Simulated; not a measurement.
# RhPb: do energies and stresses tell the same story?

Level of theory: DFT PBEsol, scalar-relativistic, plane waves, PAW.

Plane waves to 420 eV, a k mesh through Γ of 6×6×8 on the computed 6-atom cell and Gaussian smearing (0.10 eV); no spin polarisation.

Relaxed cell: P6/mmm, a = 5.663 Å, b = 5.663 Å, c = 4.443 Å, α = 90.00°, β = 90.00°, γ = 120.00°, 6 atoms in the primitive cell. Whether it is the stable form of this composition wasn't checked.

Energies at zero smearing and pressures from the stress tensor, at volumes with shape and atoms relaxed:
```json
{"V (Å³/atom)": "19.329", "E − E(first) (meV/atom)": "0.00", "P (GPa)": "9.41"}
{"V (Å³/atom)": "19.946", "E − E(first) (meV/atom)": "-25.98", "P (GPa)": "4.26"}
{"V (Å³/atom)": "20.563", "E − E(first) (meV/atom)": "-33.92", "P (GPa)": "0.00"}
{"V (Å³/atom)": "21.180", "E − E(first) (meV/atom)": "-26.91", "P (GPa)": "-3.53"}
{"V (Å³/atom)": "21.797", "E − E(first) (meV/atom)": "-7.51", "P (GPa)": "-6.46"}
```

Q: Check P = −dE/dV between neighbouring volumes, and get the bulk modulus from the pressures alone.

A: With 1 eV/Å³ = 160.2 GPa:
```
middle V (Å³/atom)  −ΔE/ΔV (GPa) mean P (GPa)
            19.637         6.748         6.836
            20.254         2.062         2.131
            20.871        -1.820        -1.768
            21.488        -5.039        -4.995
```

The two differ by 0.09 GPa at most. The mean of two end pressures misses the average over a step by about ΔV² P″/12, up to 0.08 GPa here; with that taken off 0.01 GPa remains. Around V = 20.563 Å³/atom, the two neighbours give B = −V ΔP/ΔV = 20.563 × 7.80 / 1.234 = 129.9 GPa, against B0 = 129.1 GPa from the Birch–Murnaghan fit of the energies.

Spin–orbit coupling is left out, which can shift energies with elements as heavy as these.

Wall times with 6 atoms in the input, where recorded: PBEsol fixed-volume relaxation (7 runs), 13 to 26 s each; PBEsol cell relaxation, 34 s; PBEsol single point, 47 s. They ran on 2 threads of Arm Neoverse V2. Launch command: `dft run input.yaml --threads 2 --pin off --max-ram 5120MiB --backend cpu --events-out ev --progress --plain --runs-dir out`. This isn't a like-for-like benchmark. The hosts were shared, and the program was a development build.
